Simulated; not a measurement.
# ZrS2: stress in a strained cell

Aim: deform ZrS2 (equal xx and yy strain of -3 %) and compute stress, forces and field gradients with LAPW, PAW and all-electron datasets made for the crystal.

Method: DFT PBE, scalar-relativistic.

**1. Starting point**

The structure is trigonal, space group P-3m1 (No. 164). Conventional cell: a = 3.630 Å, b = 3.630 Å, c = 5.850 Å, α = 90.00°, β = 90.00°, γ = 120.00°. Zr (site symmetry -3m) is surrounded by 6 S at 2.55 Å. Around S (site symmetry 3m) lie 3 Zr at 2.55 Å.

As a file:

```cif
data_structure
_symmetry_space_group_name_H-M 'P-3m1'
_symmetry_Int_Tables_number 164
_cell_length_a 3.6300
_cell_length_b 3.6300
_cell_length_c 5.8500
_cell_angle_alpha 90.000
_cell_angle_beta 90.000
_cell_angle_gamma 120.000
_cell_volume 66.76
loop_
_atom_site_label
_atom_site_type_symbol
_atom_site_symmetry_multiplicity
_atom_site_Wyckoff_symbol
_atom_site_fract_x
_atom_site_fract_y
_atom_site_fract_z
_atom_site_occupancy
Zr1 Zr 1 a 0.00000 0.00000 0.00000 1
S1 S 2 d 0.33333 0.66667 0.24920 1
```

The file gives the conventional cell by its symmetry; the runs use the cell typed in the input.

Atoms are numbered in the order of the input: Zr1, S2, S3.

**2. The deformed structure**

Space group P-3m1 before, P-3m1 after.

**3. Full-potential LAPW**

Contents of input.yaml:

```yaml
crystal:
  lattice:
    - [3.5210990694, 0.0, 0.0]
    - [-1.7605495347, 3.0493612433, 0.0]
    - [0.0, 0.0, 5.85]
  atoms:
    - { symbol: Zr, position: [0.0, 0.0, 0.0] }
    - { symbol: S, position: [0.3333333333, 0.6666666667, 0.2492] }
    - { symbol: S, position: [0.6666666667, 0.3333333333, 0.7508] }
kpoints:
  mp_grid: { grid: [10, 10, 5] }
  band_path:
    path:
      - [0.0, 0.0, 0.0]
      - [0.5, 0.0, 0.0]
      - [0.3333333333, 0.3333333333, 0.0]
      - [0.0, 0.0, 0.0]
      - [0.0, 0.0, 0.5]
      - [0.5, 0.0, 0.5]
      - [0.3333333333, 0.3333333333, 0.5]
      - [0.0, 0.0, 0.5]
      - [0.5, 0.0, 0.5]
    npoints: 5
scf:
  occupations: { method: fermi_dirac, width: 0.01 }
hamiltonian:
  xc: pbe
  pseudopotentials: { kind: all_electron, lapw: { basis_error: 0.001 } }
output:
  forces: true
  stress: true
  eigenvalues: true
```

Started as:

```bash
> dft run input.yaml --threads 1 --pin off --max-ram 4096MiB --backend cpu --events-out ev --progress --plain --runs-dir out
```

**4. PAW with frozen cores**

Contents of input.yaml:

```yaml
crystal:
  lattice:
    - [3.5210990694, 0.0, 0.0]
    - [-1.7605495347, 3.0493612433, 0.0]
    - [0.0, 0.0, 5.85]
  atoms:
    - { symbol: Zr, position: [0.0, 0.0, 0.0] }
    - { symbol: S, position: [0.3333333333, 0.6666666667, 0.2492] }
    - { symbol: S, position: [0.6666666667, 0.3333333333, 0.7508] }
kpoints:
  mp_grid: { grid: [10, 10, 5] }
scf:
  occupations: { method: fermi_dirac, width: 0.01 }
hamiltonian:
  xc: pbe
  pseudopotentials: { kind: paw }
output:
  forces: true
  stress: true
  eigenvalues: true
  efg: { contact_densities: true }
```

**5. Datasets made for this crystal**

input.yaml: that of step 4 with these lines changed.

```diff
@@ -15,3 +15,3 @@
   xc: pbe
-  pseudopotentials: { kind: paw }
+  pseudopotentials: { kind: all_electron, datasets: crystal }
 output:
```

(Steps that only read results are left out.)

What does the calculation give? Wanted: pressure; largest shear or deviatoric stress.

**Answer**, as computed:

| quantity | value |
| --- | --- |
| pressure | LAPW 10.46, PAW 10.44, crystal datasets 10.46 GPa |
| largest shear or deviatoric stress (LAPW) | 2.68 GPa |

What this shows: The largest part of the stress beyond the pressure is 2.68 GPa in size, in the zz component; the atoms are carried along and not relaxed. No run of the undeformed cell stands beside it, so the pressure holds what the given cell had before the change. PAW: stress within 0.03 GPa of LAPW, forces within 2 meV/Å. Crystal datasets: stress within 0.01 GPa of LAPW, forces within 1 meV/Å.

Time and hardware: 3 timed runs behind this (inputs of 3 atoms) needed 3.6 to 22 s of wall time each, on one thread of Arm Neoverse V2. The hosts were shared with other jobs. The program was a development build.
